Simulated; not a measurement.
Input and command of a calculation (plane waves; scalar-relativistic PAW potentials unless the input names others):

```yaml
crystal:
  lattice:
    - [0.0, 1.976805096, 1.976805096]
    - [1.976805096, 0.0, 1.976805096]
    - [1.976805096, 1.976805096, 0.0]
  atoms:
    - { symbol: Rh, position: [0.0, 0.0, 0.0] }
basis:
  ecutwfc: 420
kpoints:
  mp_grid: { grid: [18, 18, 18] }
hamiltonian:
  xc: pbe
  pseudopotentials: { kind: nc }
scf:
  occupations: { method: gaussian, width: 0.1 }
  max_iter: 80
output:
  forces: true
  eigenvalues: true
  stress: true
magnetization:
  spin_polarized: true
  spin_orbit: true
```

```bash
dft run input.yaml --threads 1 --pin off --max-ram 2560MiB --backend cpu --events-out ev --progress --plain --runs-dir out
```

What is wrong with this input?

The program refuses it, because of spin-orbit coupling on scalar files and without noncollinear: true (magnetization: not typed → {"spin_polarized": true, "spin_orbit": true}; hamiltonian.pseudopotentials: not typed → {"kind": "nc"}). Without those keys it is accepted.

Abridged log:
```
Error: 2 input errors — fix all and re-run
  1. inconsistent input (magnetization.spin_orbit, magnetization.noncollinear): true requires noncollinear: true — spin–orbit coupling acts on 2-spinor wavefunctions; set both flags
  2. inconsistent input (magnetization.spin_orbit, hamiltonian.pseudopotentials.kind): true requires a fully-relativistic hamiltonian.pseudopotentials.kind (nc_fr or paw_fr), or kind: all_electron without datasets and paw, which then solves Dirac's equation on LAPW. paw_fr resolves this project's PAW files (source: dft) by j as it reads them
```